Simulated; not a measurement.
# ZnSe: a sublattice displacement scan

This session takes ZnSe and sets out to measure how stiffly every Se atom is held.

Computed with an electronic-structure code (DFT PBE, scalar-relativistic, plane waves, PAW, unless a step's input says otherwise).

1 further run of the same task is left out (set aside as unsound or not needed). Runs told in other sessions of the task aren't counted.

### 1 Starting point

Symmetry: F-43m, No. 216, cubic system. The conventional cell has a = 5.732 Å, b = 5.732 Å, c = 5.732 Å, α = 90.00°, β = 90.00°, γ = 90.00°. Zn (site symmetry -43m) is surrounded by 4 Se at 2.48 Å. Se (site symmetry -43m) has 4 Zn at 2.48 Å in its first shell of neighbours.

Coordinates:

```
CELL_PARAMETERS angstrom
0.00000 2.86592 2.86592
2.86592 0.00000 2.86592
2.86592 2.86592 0.00000
ATOMIC_POSITIONS crystal
Zn 0.00000 0.00000 0.00000
Se 0.75000 0.75000 0.75000
```

It is the result of an earlier relaxation at this level (volume 23.54 Å³/atom; gap on the mesh: 1.15 eV).

### 2 The reference cell

The reference gives a free energy of -8789.5364 eV, pressure 0.03 GPa, largest force 0.000 eV/Å and gap on the mesh 1.15 eV. It was computed beforehand with the settings of the runs below.

### 3 Next: a sublattice displacement scan

Every Se atom is moved by x along the Cartesian unit vector (0.577, -0.577, -0.577); the cell and all other atoms stay fixed. Forces below are components along that vector, summed over the moved atoms.

### 4 x = -0.200 Å

input.yaml

```yaml
crystal:
  lattice:
    - [0.0, 2.8659201414, 2.8659201414]
    - [2.8659201414, 0.0, 2.8659201414]
    - [2.8659201414, 2.8659201414, 0.0]
  atoms:
    - { symbol: Zn, position: [0.0, 0.0, 0.0] }
    - { symbol: Se, position: [0.8104361155, 0.7298546282, 0.7298546282] }
basis:
  ecutwfc: 420
kpoints:
  mp_grid: { grid: [8, 8, 8] }
hamiltonian:
  xc: pbe
scf:
  occupations: { method: gaussian, width: 0.05 }
output:
  forces: true
  stress: true
  eigenvalues: true
```

Run with:

```
$ dft run input.yaml --threads 1 --pin off --max-ram 2560MiB --backend cpu --events-out ev --progress --plain --runs-dir out
```

What it wrote, shortened:

```text
Warning: RAYON_NUM_THREADS=1 ignored (pool sized by the plan → 1); use --threads N
[...]
Pseudopotentials: kind: paw
Pseudopotential: Zn, paw, valence charge 12, recommended cutoff 420 eV (normal), Zn.paw
Pseudopotential: Se, paw, valence charge 16, recommended cutoff 420 eV (normal), Se.paw
Functional definition: PBE
[...]
Crystal: 2 atoms, lattice volume = 47.078 Å³
Basis set: ecut = 420 eV, 941 PW (Γ), exchange–correlation on 60×60×60 points (8 copies of the dense FFT grid, shifted against one another)
Bands: 18, of which v1, the nominal top of the filled ones, is band 14 counted from 1 (13 counted from 0)
Symmetry: 6 space group operations
Space group: R3m (ITA 160), of the structure as read, at distance tolerance 3.6e-5 Å
k-points: 65 of 512 (time reversal used)
[...]
SCF iter   1: F=—  HF=-8789.460937 eV  |F-HF|=—  |Δ(HF+E_count)|=         —  Δρ=8.81e-4  dr2=5.44e-4  ethr=1.77e-3  ⟨swp⟩=5.7  Hψ=5947  notcnv=0
[...]
SCF iter   6: F=-8789.460816 eV  HF=-8789.460816 eV  |F-HF|=1.05e-8  |Δ(HF+E_count)|=   8.34e-8  Δρ=4.30e-6  dr2=6.13e-9  ethr=3.57e-10  ⟨swp⟩=5.9  Hψ=5493  notcnv=0
[...]
SCF converged after 6 iterations
Free energy (F): -8789.460816 eV
[...]
E sigma→0 (E₀):  -8789.460816 eV
Fermi energy:    6.992349 eV
[...]
--- Forces (eV/Å), atoms counted from 1 ---
  atom   1  Zn    -0.37544159     0.37544159     0.37544159
  atom   2  Se     0.37545249    -0.37545249    -0.37545249
[...]
--- Stress (GPa, compression-positive) ---
        0.754644       1.164274       1.164274
        1.164274       0.754644      -1.164274
        1.164274      -1.164274       0.754644
  P = ⅓ Tr σ = 0.7546 GPa (7.546 kbar)
--- Band table (eV; the first three rows and the last of 65) ---
  k-point 0: bands = ["-40.4698", "-40.4698", "-40.4385", "-40.4385", "-40.4313", "-6.7525", "-0.2092", "-0.2092", "-0.0343", "0.1905", "0.1905", "6.1922", "6.1922", "6.4890", "7.4957", "12.1462", "12.2346", "12.2346"]
[...]
```

Run time: 1.5 s. Hardware: 1 thread of AMD EPYC 9R45 (Zen 5), shared host; peak memory 0.43 GiB.

### 5 At x = 0.150 Å

input.yaml: that of step 4 with these lines changed.

```diff
@@ -7,3 +7,3 @@
     - { symbol: Zn, position: [0.0, 0.0, 0.0] }
-    - { symbol: Se, position: [0.8104361155, 0.7298546282, 0.7298546282] }
+    - { symbol: Se, position: [0.7046729134, 0.7651090289, 0.7651090289] }
 basis:
```

Run with:

```
$ dft run input.yaml --threads 1 --pin off --max-ram 2560MiB --backend cpu --events-out ev --progress --plain --runs-dir out
```

What it wrote, shortened:

```text
Warning: RAYON_NUM_THREADS=1 ignored (pool sized by the plan → 1); use --threads N
[...]
Pseudopotentials: kind: paw
Pseudopotential: Zn, paw, valence charge 12, recommended cutoff 420 eV (normal), Zn.paw
Pseudopotential: Se, paw, valence charge 16, recommended cutoff 420 eV (normal), Se.paw
Functional definition: PBE
[...]
Crystal: 2 atoms, lattice volume = 47.078 Å³
Basis set: ecut = 420 eV, 941 PW (Γ), exchange–correlation on 60×60×60 points (8 copies of the dense FFT grid, shifted against one another)
Bands: 18, of which v1, the nominal top of the filled ones, is band 14 counted from 1 (13 counted from 0)
Symmetry: 6 space group operations
Space group: R3m (ITA 160), of the structure as read, at distance tolerance 3.6e-5 Å
k-points: 65 of 512 (time reversal used)
[...]
SCF iter   1: F=—  HF=-8789.467103 eV  |F-HF|=—  |Δ(HF+E_count)|=         —  Δρ=8.19e-4  dr2=4.95e-4  ethr=1.77e-3  ⟨swp⟩=5.8  Hψ=5952  notcnv=0
[...]
SCF iter   6: F=-8789.467027 eV  HF=-8789.467027 eV  |F-HF|=4.67e-9  |Δ(HF+E_count)|=   1.93e-7  Δρ=2.25e-6  dr2=1.65e-9  ethr=1.65e-10  ⟨swp⟩=2.3  Hψ=4169  notcnv=0
[...]
SCF converged after 6 iterations
Free energy (F): -8789.467027 eV
[...]
E sigma→0 (E₀):  -8789.467027 eV
Fermi energy:    6.955050 eV
[...]
--- Forces (eV/Å), atoms counted from 1 ---
  atom   1  Zn     0.59120484    -0.59120484    -0.59120484
  atom   2  Se    -0.59119743     0.59119743     0.59119743
[...]
--- Stress (GPa, compression-positive) ---
        0.696075      -1.887951      -1.887951
       -1.887951       0.696075       1.887951
       -1.887951       1.887951       0.696075
  P = ⅓ Tr σ = 0.6961 GPa (6.961 kbar)
--- Band table (eV; the first three rows and the last of 65) ---
  k-point 0: bands = ["-40.4699", "-40.4588", "-40.4588", "-40.4394", "-40.4394", "-6.7498", "-0.2266", "-0.0990", "-0.0990", "0.2028", "0.2028", "6.0835", "6.4183", "6.4183", "7.4902", "12.0755", "12.0755", "12.3717"]
[...]
```

Run time: 1.4 s. Hardware: 1 thread of AMD EPYC 9R45 (Zen 5), shared host; peak memory 0.43 GiB.

### 6 x = -0.100 Å

input.yaml: that of step 5 with these lines changed.

```diff
@@ -7,3 +7,3 @@
     - { symbol: Zn, position: [0.0, 0.0, 0.0] }
-    - { symbol: Se, position: [0.7046729134, 0.7651090289, 0.7651090289] }
+    - { symbol: Se, position: [0.7802180578, 0.7399273141, 0.7399273141] }
 basis:
```

Run with:

```
$ dft run input.yaml --threads 1 --pin off --max-ram 2560MiB --backend cpu --events-out ev --progress --plain --runs-dir out
```

What it wrote, shortened:

```text
[...]
SCF converged after 6 iterations
Free energy (F): -8789.514662 eV
[...]
E sigma→0 (E₀):  -8789.514662 eV
Fermi energy:    6.956757 eV
[...]
--- Forces (eV/Å), atoms counted from 1 ---
  atom   1  Zn    -0.23318136     0.23318136     0.23318136
  atom   2  Se     0.23318947    -0.23318947    -0.23318947
[...]
--- Stress (GPa, compression-positive) ---
        0.240174       0.720231       0.720231
        0.720231       0.240174      -0.720231
        0.720231      -0.720231       0.240174
  P = ⅓ Tr σ = 0.2402 GPa (2.402 kbar)
--- Band table (eV; the first three rows and the last of 65) ---
  k-point 0: bands = ["-40.4657", "-40.4657", "-40.4494", "-40.4494", "-40.4470", "-6.7346", "-0.1436", "-0.1436", "-0.0556", "0.2270", "0.2270", "6.2576", "6.2576", "6.4302", "7.4833", "12.0967", "12.1884", "12.1884"]
[...]
```

It took 1.6 s on 1 thread of AMD EPYC 9R45 (Zen 5), shared host; peak memory 0.4 GiB.

### 7 At x = 0.050 Å

input.yaml: that of step 6 with these lines changed.

```diff
@@ -7,3 +7,3 @@
     - { symbol: Zn, position: [0.0, 0.0, 0.0] }
-    - { symbol: Se, position: [0.7802180578, 0.7399273141, 0.7399273141] }
+    - { symbol: Se, position: [0.7348909711, 0.755036343, 0.755036343] }
 basis:
```

Run with:

```
$ dft run input.yaml --threads 1 --pin off --max-ram 2560MiB --backend cpu --events-out ev --progress --plain --runs-dir out
```

What it wrote, shortened:

```text
Warning: RAYON_NUM_THREADS=1 ignored (pool sized by the plan → 1); use --threads N
[...]
Pseudopotentials: kind: paw
Pseudopotential: Zn, paw, valence charge 12, recommended cutoff 420 eV (normal), Zn.paw
Pseudopotential: Se, paw, valence charge 16, recommended cutoff 420 eV (normal), Se.paw
Functional definition: PBE
[...]
Crystal: 2 atoms, lattice volume = 47.078 Å³
Basis set: ecut = 420 eV, 941 PW (Γ), exchange–correlation on 60×60×60 points (8 copies of the dense FFT grid, shifted against one another)
Bands: 18, of which v1, the nominal top of the filled ones, is band 14 counted from 1 (13 counted from 0)
Symmetry: 6 space group operations
Space group: R3m (ITA 160), of the structure as read, at distance tolerance 3.6e-5 Å
k-points: 65 of 512 (time reversal used)
[...]
SCF iter   1: F=—  HF=-8789.529853 eV  |F-HF|=—  |Δ(HF+E_count)|=         —  Δρ=7.95e-4  dr2=4.93e-4  ethr=1.77e-3  ⟨swp⟩=5.9  Hψ=5887  notcnv=0
[...]
SCF iter   6: F=-8789.529675 eV  HF=-8789.529675 eV  |F-HF|=1.84e-9  |Δ(HF+E_count)|=   1.01e-7  Δρ=2.80e-6  dr2=2.80e-9  ethr=1.01e-10  ⟨swp⟩=2.9  Hψ=4322  notcnv=0
[...]
SCF converged after 6 iterations
Free energy (F): -8789.529675 eV
[...]
E sigma→0 (E₀):  -8789.529675 eV
Fermi energy:    6.918284 eV
[...]
--- Forces (eV/Å), atoms counted from 1 ---
  atom   1  Zn     0.15979667    -0.15979667    -0.15979667
  atom   2  Se    -0.15978812     0.15978812     0.15978812
[...]
--- Stress (GPa, compression-positive) ---
        0.094729      -0.501705      -0.501705
       -0.501705       0.094729       0.501705
       -0.501705       0.501705       0.094729
  P = ⅓ Tr σ = 0.0947 GPa (0.947 kbar)
--- Band table (eV; the first three rows and the last of 65) ---
  k-point 0: bands = ["-40.4639", "-40.4591", "-40.4591", "-40.4524", "-40.4524", "-6.7296", "-0.1332", "-0.0896", "-0.0896", "0.2370", "0.2370", "6.2526", "6.3558", "6.3558", "7.4793", "12.1197", "12.1197", "12.1989"]
[...]
```

It took 1.5 s on 1 thread of AMD EPYC 9R45 (Zen 5), shared host; peak memory 0.43 GiB.

### 8 At x = 0.200 Å

input.yaml: that of step 7 with these lines changed.

```diff
@@ -7,3 +7,3 @@
     - { symbol: Zn, position: [0.0, 0.0, 0.0] }
-    - { symbol: Se, position: [0.7348909711, 0.755036343, 0.755036343] }
+    - { symbol: Se, position: [0.6895638845, 0.7701453718, 0.7701453718] }
 basis:
```

Run with:

```
$ dft run input.yaml --threads 1 --pin off --max-ram 2560MiB --backend cpu --events-out ev --progress --plain --runs-dir out
```

What it wrote, shortened:

```text
Warning: RAYON_NUM_THREADS=1 ignored (pool sized by the plan → 1); use --threads N
[...]
Pseudopotentials: kind: paw
Pseudopotential: Zn, paw, valence charge 12, recommended cutoff 420 eV (normal), Zn.paw
Pseudopotential: Se, paw, valence charge 16, recommended cutoff 420 eV (normal), Se.paw
Functional definition: PBE
[...]
Crystal: 2 atoms, lattice volume = 47.078 Å³
Basis set: ecut = 420 eV, 941 PW (Γ), exchange–correlation on 60×60×60 points (8 copies of the dense FFT grid, shifted against one another)
Bands: 18, of which v1, the nominal top of the filled ones, is band 14 counted from 1 (13 counted from 0)
Symmetry: 6 space group operations
Space group: R3m (ITA 160), of the structure as read, at distance tolerance 3.6e-5 Å
k-points: 65 of 512 (time reversal used)
[...]
SCF iter   1: F=—  HF=-8789.403960 eV  |F-HF|=—  |Δ(HF+E_count)|=         —  Δρ=8.51e-4  dr2=4.89e-4  ethr=1.77e-3  ⟨swp⟩=5.7  Hψ=5948  notcnv=0
[...]
SCF iter   6: F=-8789.403859 eV  HF=-8789.403859 eV  |F-HF|=1.34e-8  |Δ(HF+E_count)|=   1.41e-7  Δρ=4.42e-6  dr2=6.03e-9  ethr=3.57e-10  ⟨swp⟩=5.2  Hψ=5275  notcnv=0
[...]
SCF converged after 6 iterations
Free energy (F): -8789.403859 eV
[...]
E sigma→0 (E₀):  -8789.403859 eV
Fermi energy:    6.973997 eV
[...]
--- Forces (eV/Å), atoms counted from 1 ---
  atom   1  Zn     0.87646053    -0.87646053    -0.87646053
  atom   2  Se    -0.87646944     0.87646944     0.87646944
[...]
--- Stress (GPa, compression-positive) ---
        1.294000      -2.822869      -2.822869
       -2.822869       1.294000       2.822869
       -2.822869       2.822869       1.294000
  P = ⅓ Tr σ = 1.2940 GPa (12.940 kbar)
--- Band table (eV; the first three rows and the last of 65) ---
  k-point 0: bands = ["-40.4718", "-40.4573", "-40.4573", "-40.4316", "-40.4316", "-6.7698", "-0.2886", "-0.1219", "-0.1219", "0.1712", "0.1712", "5.9895", "6.4477", "6.4477", "7.4987", "12.0545", "12.0545", "12.4843"]
[...]
```

Run time: 1.6 s. Hardware: 1 thread of AMD EPYC 9R45 (Zen 5), shared host; peak memory 0.43 GiB.

### 9 Point x = -0.150 Å

input.yaml: that of step 8 with these lines changed.

```diff
@@ -7,3 +7,3 @@
     - { symbol: Zn, position: [0.0, 0.0, 0.0] }
-    - { symbol: Se, position: [0.6895638845, 0.7701453718, 0.7701453718] }
+    - { symbol: Se, position: [0.7953270866, 0.7348909711, 0.7348909711] }
 basis:
```

Run with:

```
$ dft run input.yaml --threads 1 --pin off --max-ram 2560MiB --backend cpu --events-out ev --progress --plain --runs-dir out
```

What it wrote, shortened:

```text
[...]
SCF converged after 6 iterations
Free energy (F): -8789.490810 eV
[...]
E sigma→0 (E₀):  -8789.490810 eV
Fermi energy:    6.977240 eV
[...]
--- Forces (eV/Å), atoms counted from 1 ---
  atom   1  Zn    -0.31416903     0.31416903     0.31416903
  atom   2  Se     0.31417841    -0.31417841    -0.31417841
[...]
--- Stress (GPa, compression-positive) ---
        0.469543       0.970294       0.970294
        0.970294       0.469543      -0.970294
        0.970294      -0.970294       0.469543
  P = ⅓ Tr σ = 0.4695 GPa (4.695 kbar)
--- Band table (eV; the first three rows and the last of 65) ---
  k-point 0: bands = ["-40.4682", "-40.4682", "-40.4444", "-40.4444", "-40.4396", "-6.7425", "-0.1743", "-0.1743", "-0.0426", "0.2110", "0.2110", "6.2247", "6.2247", "6.4654", "7.4891", "12.1093", "12.2114", "12.2114"]
[...]
```

Wall time 1.5 s (1 thread of AMD EPYC 9R45 (Zen 5), shared host); peak memory 0.43 GiB.

### 10 x = 0.100 Å

input.yaml: that of step 9 with these lines changed.

```diff
@@ -7,3 +7,3 @@
     - { symbol: Zn, position: [0.0, 0.0, 0.0] }
-    - { symbol: Se, position: [0.7953270866, 0.7348909711, 0.7348909711] }
+    - { symbol: Se, position: [0.7197819422, 0.7600726859, 0.7600726859] }
 basis:
```

Run with:

```
$ dft run input.yaml --threads 1 --pin off --max-ram 2560MiB --backend cpu --events-out ev --progress --plain --runs-dir out
```

What it wrote, shortened:

```text
Warning: RAYON_NUM_THREADS=1 ignored (pool sized by the plan → 1); use --threads N
[...]
Pseudopotentials: kind: paw
Pseudopotential: Zn, paw, valence charge 12, recommended cutoff 420 eV (normal), Zn.paw
Pseudopotential: Se, paw, valence charge 16, recommended cutoff 420 eV (normal), Se.paw
Functional definition: PBE
[...]
Crystal: 2 atoms, lattice volume = 47.078 Å³
Basis set: ecut = 420 eV, 941 PW (Γ), exchange–correlation on 60×60×60 points (8 copies of the dense FFT grid, shifted against one another)
Bands: 18, of which v1, the nominal top of the filled ones, is band 14 counted from 1 (13 counted from 0)
Symmetry: 6 space group operations
Space group: R3m (ITA 160), of the structure as read, at distance tolerance 3.6e-5 Å
k-points: 65 of 512 (time reversal used)
[...]
SCF iter   1: F=—  HF=-8789.507785 eV  |F-HF|=—  |Δ(HF+E_count)|=         —  Δρ=8.20e-4  dr2=4.81e-4  ethr=1.77e-3  ⟨swp⟩=5.8  Hψ=5931  notcnv=0
[...]
SCF iter   6: F=-8789.507667 eV  HF=-8789.507667 eV  |F-HF|=1.16e-8  |Δ(HF+E_count)|=   5.55e-8  Δρ=4.32e-6  dr2=6.62e-9  ethr=3.57e-10  ⟨swp⟩=5.7  Hψ=5418  notcnv=0
[...]
SCF converged after 6 iterations
Free energy (F): -8789.507667 eV
[...]
E sigma→0 (E₀):  -8789.507667 eV
Fermi energy:    6.936366 eV
[...]
--- Forces (eV/Å), atoms counted from 1 ---
  atom   1  Zn     0.35481421    -0.35481421    -0.35481421
  atom   2  Se    -0.35481982     0.35481982     0.35481982
[...]
--- Stress (GPa, compression-positive) ---
        0.307063      -1.123267      -1.123267
       -1.123267       0.307063       1.123267
       -1.123267       1.123267       0.307063
  P = ⅓ Tr σ = 0.3071 GPa (3.071 kbar)
--- Band table (eV; the first three rows and the last of 65) ---
  k-point 0: bands = ["-40.4670", "-40.4591", "-40.4591", "-40.4461", "-40.4461", "-6.7367", "-0.1751", "-0.0888", "-0.0888", "0.2245", "0.2245", "6.1720", "6.3876", "6.3876", "7.4836", "12.0973", "12.0973", "12.2759"]
[...]
```

Wall time 1.6 s (1 thread of AMD EPYC 9R45 (Zen 5), shared host); peak memory 0.43 GiB.

### 11 At x = -0.050 Å

input.yaml: that of step 10 with these lines changed.

```diff
@@ -7,3 +7,3 @@
     - { symbol: Zn, position: [0.0, 0.0, 0.0] }
-    - { symbol: Se, position: [0.7197819422, 0.7600726859, 0.7600726859] }
+    - { symbol: Se, position: [0.7651090289, 0.744963657, 0.744963657] }
 basis:
@@ -20 +20,5 @@
   eigenvalues: true
+  write_density: true
+  write_potential: true
+  elf: true
+  volumetric_format: npy
```

Run with:

```
$ dft run input.yaml --threads 1 --pin off --max-ram 2560MiB --backend cpu --events-out ev --progress --plain --runs-dir out
```

What it wrote, shortened:

```text
[...]
SCF converged after 6 iterations
Free energy (F): -8789.530546 eV
[...]
E sigma→0 (E₀):  -8789.530546 eV
Fermi energy:    6.931087 eV
[...]
--- Forces (eV/Å), atoms counted from 1 ---
  atom   1  Zn    -0.12960681     0.12960681     0.12960681
  atom   2  Se     0.12961204    -0.12961204    -0.12961204
[...]
--- Stress (GPa, compression-positive) ---
        0.086387       0.401651       0.401651
        0.401651       0.086387      -0.401651
        0.401651      -0.401651       0.086387
  P = ⅓ Tr σ = 0.0864 GPa (0.864 kbar)
--- Band table (eV; the first three rows and the last of 65) ---
  k-point 0: bands = ["-40.4625", "-40.4625", "-40.4535", "-40.4532", "-40.4532", "-6.7293", "-0.1184", "-0.1184", "-0.0744", "0.2373", "0.2373", "6.2906", "6.2906", "6.3829", "7.4793", "12.1080", "12.1654", "12.1654"]
[...]
```

Wall time 2.1 s (1 thread of AMD EPYC 9R45 (Zen 5), shared host); peak memory 0.44 GiB.

The maps below are laid out on this run's own conventional cell (a, b, c = 4.053, 4.053, 9.928 Å).

Density in a lattice plane of the grid's cell (edges 4.05 and 9.93 Å, at 0.000 of the third edge), which holds Zn and Se.

Values in e/Å³, 12 rows by 6 columns:
```
 0.69  0.26  0.06  0.03  0.06  0.26
 0.90  0.43  0.09  0.03  0.09  0.43
43.74  2.24  0.23  0.09  0.23  2.24
 1.21  0.52  0.19  0.15  0.19  0.52
 0.08  0.06  0.06  0.08  0.06  0.06
 0.01  0.03  0.08  0.14  0.08  0.03
 0.02  0.05  0.23  0.43  0.23  0.05
 0.02  0.05  0.18  0.34  0.18  0.05
 0.01  0.02  0.06  0.09  0.06  0.02
 0.04  0.04  0.08  0.12  0.08  0.04
 0.65  0.27  0.23  0.30  0.23  0.27
46.00  1.49  0.19  0.17  0.19  1.49
```
Columns run along the first of these edges and rows up along the second, over one cell in 6 and 12 even steps from the bottom left corner. Atoms in the plane (fractional): Zn at (0.00, 0.00), Se at (0.00, 0.74).

ELF in the same plane.

Values, 12 rows by 6 columns:
```
0.16 0.18 0.11 0.06 0.11 0.18
0.83 0.75 0.31 0.03 0.31 0.75
0.09 0.73 0.58 0.15 0.58 0.73
0.74 0.76 0.36 0.17 0.36 0.76
0.30 0.18 0.11 0.14 0.11 0.18
0.01 0.04 0.31 0.52 0.31 0.04
0.01 0.13 0.58 0.73 0.58 0.13
0.01 0.10 0.35 0.38 0.35 0.10
0.01 0.03 0.10 0.15 0.10 0.03
0.07 0.09 0.31 0.45 0.31 0.09
0.18 0.19 0.58 0.67 0.58 0.19
0.00 0.11 0.35 0.57 0.35 0.11
```
Columns run along the first of these edges and rows up along the second, over one cell in 6 and 12 even steps from the bottom left corner. Atoms in the plane (fractional): Zn at (0.00, 0.00), Se at (0.00, 0.74).

Both are smooth fields of the valence electrons: close to the nuclei they are not physical.

The highest ELF values outside the cores: 0.83 on the Se–Zn line, 0.8 Å from Se; 0.82 in the shell around Se, 0.9 Å from Se.

### 12 Point x = 0.175 Å

input.yaml: that of step 11 with these lines changed.

```diff
@@ -7,3 +7,3 @@
     - { symbol: Zn, position: [0.0, 0.0, 0.0] }
-    - { symbol: Se, position: [0.7651090289, 0.744963657, 0.744963657] }
+    - { symbol: Se, position: [0.6971183989, 0.7676272004, 0.7676272004] }
 basis:
@@ -20,5 +20 @@
   eigenvalues: true
-  write_density: true
-  write_potential: true
-  elf: true
-  volumetric_format: npy
```

Run with:

```
$ dft run input.yaml --threads 1 --pin off --max-ram 2560MiB --backend cpu --events-out ev --progress --plain --runs-dir out
```

What it wrote, shortened:

```text
[...]
SCF converged after 6 iterations
Free energy (F): -8789.438529 eV
[...]
E sigma→0 (E₀):  -8789.438529 eV
Fermi energy:    6.964550 eV
[...]
--- Forces (eV/Å), atoms counted from 1 ---
  atom   1  Zn     0.72719231    -0.72719231    -0.72719231
  atom   2  Se    -0.72720086     0.72720086     0.72720086
[...]
--- Stress (GPa, compression-positive) ---
        0.966758      -2.332248      -2.332248
       -2.332248       0.966758       2.332248
       -2.332248       2.332248       0.966758
  P = ⅓ Tr σ = 0.9668 GPa (9.668 kbar)
--- Band table (eV; the first three rows and the last of 65) ---
  k-point 0: bands = ["-40.4708", "-40.4580", "-40.4580", "-40.4355", "-40.4355", "-6.7589", "-0.2563", "-0.1088", "-0.1088", "0.1882", "0.1882", "6.0371", "6.4332", "6.4332", "7.4943", "12.0649", "12.0649", "12.4260"]
[...]
```

Wall time 1.6 s (1 thread of AMD EPYC 9R45 (Zen 5), shared host); peak memory 0.44 GiB.

### 13 The scan collected

The scan, with free energies counted from the undisturbed cell:

| x (Å) | ΔE (meV/cell) | force on the moved atoms (eV/Å) | pressure (GPa) | gap on the mesh (eV) |
| --- | --- | --- | --- | --- |
| -0.200 | 75.5 | 0.650 | 0.8 | 1.01 |
| -0.150 | 45.6 | 0.544 | 0.5 | 1.02 |
| -0.100 | 21.7 | 0.404 | 0.2 | 1.05 |
| -0.050 | 5.8 | 0.224 | 0.1 | 1.10 |
| 0.000 | 0.0 | 0.000 | 0.0 | 1.15 |
| 0.050 | 6.7 | -0.277 | 0.1 | 1.12 |
| 0.100 | 28.7 | -0.615 | 0.3 | 1.10 |
| 0.150 | 69.3 | -1.024 | 0.7 | 1.07 |
| 0.175 | 97.8 | -1.260 | 1.0 | 1.06 |
| 0.200 | 132.5 | -1.518 | 1.3 | 1.05 |

### 14 Summary of results

```
                             quantity       value
force constant along x, over ±0.050 Å  5.01 eV/Å²
```

**Reading.** Near the site the force constant is 5.01 eV/Å². The undisturbed cell stays the lowest of the sampled points. The well is lopsided: x = 0.200 Å costs 133 meV against 76 meV on the other side, and the dearer side brings atoms closer together. The gap on the mesh stays between 1.01 and 1.15 eV.
